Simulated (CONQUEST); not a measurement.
GaN:

```
Ga N
1.0
     3.18693    0.00000    0.00000
     0.00000    3.18693    0.00000
     0.00000    0.00000    4.50700
Ga N
2 2
Cartesian
  0.0000 0.0000 0.0000
  1.5935 1.5935 2.2535
  0.0000 1.5935 3.3803
  1.5935 0.0000 1.1268
```

The cell is a database's computed one.

```yaml
Program: CONQUEST 1.3
Task: single point
Functional: PBE
Potentials_or_basis: PseudoDojo NC PBE, DZP, grid cutoff 150 Ha
k_mesh: 8 × 8 × 6
Occupations: fermi-dirac, width 0.05 eV
Spin: no spin polarisation
```

On this cell: pressure 8.7 GPa; largest force zero by symmetry; band gap on the k mesh 1.84 eV.

The same run follows on a disturbed copy (atoms moved at random, drawn with an rms of 0.05 Å):

```
Ga N
1.0
     3.18693    0.00000    0.00000
     0.00000    3.18693    0.00000
     0.00000    0.00000    4.50700
Ga N
2 2
Direct
  0.49706 0.50406 0.50237
  0.99706 0.00406 0.00237
  0.00197 0.49715 0.74535
  0.50197 0.99715 0.24535
```

**Question.** What changes?

**Answer.** The energy moves by +5.8 meV/atom; pressure 8.8 GPa; largest force 0.553 eV/Å; band gap on the k mesh 1.76 eV.

Forces on the atoms (eV/Å):
```
Ga   0.242 -0.265 -0.421
Ga   0.242 -0.265 -0.421
N   -0.232  0.242  0.422
N   -0.232  0.242  0.422
```

The forces don't sum to zero, so they hold noise of the program's grid.

Caveats: the basis of atomic orbitals isn't converged, which shifts pressures, moduli and gaps; the box holds several primitive cells, so bands are folded and the points are those of the box's own zone (some runs); the run breaks the cell's symmetry a little (some runs).

A k mesh can miss the band edges.

Of two timed runs behind this (PBE single point), the shorter took 88 s of wall time and the longer 2 min, on one thread of AMD EPYC 9R45 (Zen 5) or Intel Xeon 6975P-C (Granite Rapids). Launch command: `Conquest`. The hosts were shared with other jobs, which can slow a run.
